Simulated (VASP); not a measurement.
A calculation with VASP 6.6.1 of K2Se (native input, structure from a POSCAR):

File INCAR:

```
SYSTEM = K2Se
PREC = Accurate
ENCUT = 520
EDIFF = 1E-6
ISMEAR = 0
SIGMA = 0.1
LREAL = .False.
LASPH = .True.
NELM = 80
ALGO = Fast
ISIF = 2
LWAVE = .False.
LCHARG = .False.
```

Contents of KPOINTS:

```
Automatic mesh
0
Gamma
  6 6 6
  0 0 0
```

Contents of POSCAR:

```
K2Se
1.0
    0.0000000000      3.8380000000      3.8380000000
    3.8380000000      0.0000000000      3.8380000000
    3.8380000000      3.8380000000      0.0000000000
Se K
1 2
Cartesian
    0.0000000000      0.0000000000      0.0000000000
    5.7570000000      5.7570000000      5.7570000000
    1.9190000000      1.9190000000      1.9190000000
```

Potentials or basis: VASP PAW LDA potentials, release 64 (Se, K_sv).

Command:

```console
$ cat potpaw_LDA.64/Se/POTCAR potpaw_LDA.64/K_sv/POTCAR > POTCAR
$ mpirun -np 1 vasp_std > vasp.out
```

Q: Write the same calculation in another form: ASE script, structure typed inline.

A: As run:

File run.py:

```python
from ase import Atoms
from ase.calculators.vasp import Vasp
from ase.dft.bandgap import bandgap

atoms = Atoms(
    ['Se', 'K', 'K'],
    cell=[[0.0, 3.838, 3.838], [3.838, 0.0, 3.838], [3.838, 3.838, 0.0]],
    scaled_positions=[[0.0, 0.0, 0.0], [0.75, 0.75, 0.75], [0.25, 0.25, 0.25]],
    pbc=True,
)
calc = Vasp(
    directory='calc',
    xc='lda',
    pp='LDA',
    setups='recommended',
    prec='Accurate',
    encut=520,
    ediff=1e-07,
    ismear=0,
    sigma=0.1,
    lreal=False,
    lasph=True,
    nelm=80,
    algo='Normal',
    isif=2,
    lwave=False,
    lcharg=False,
    kpts=[6, 6, 6],
    gamma=True,
    nbands=19,
)
atoms.calc = calc

print('energy (eV):', atoms.get_potential_energy())
print('free energy (eV):', atoms.get_potential_energy(force_consistent=True))
print('forces (eV/A):')
print(atoms.get_forces())
print('stress (eV/A^3, Voigt):', atoms.get_stress())
print('Fermi level (eV):', calc.get_fermi_level())
gap, top, bottom = bandgap(calc)
print('band gap (eV):', gap, 'from (spin, k, band)', top, 'to', bottom)
```

Potentials or basis: VASP PAW LDA potentials, release 64 (Se, K_sv).

Command:

```sh
$ python run.py
```

Both were run:

|  | native input, structure from a POSCAR | ASE script, structure typed inline |
| --- | --- | --- |
| Pressure | -1.4 GPa | -1.4 GPa |
| Band gap on the k mesh | 1.91 eV, indirect (least direct gap 2.05 eV) | 1.91 eV, indirect (least direct gap 2.05 eV) |

Keys that steer only the numerical path or the files written may differ.

Cost: of two timed runs behind this (LDA single point; inputs of 3 atoms), the shorter took 34 s of wall time and the longer 39 s, on one MPI rank of Intel Xeon Platinum 8488C (Sapphire Rapids). The hosts were shared with other jobs, which can slow a run.
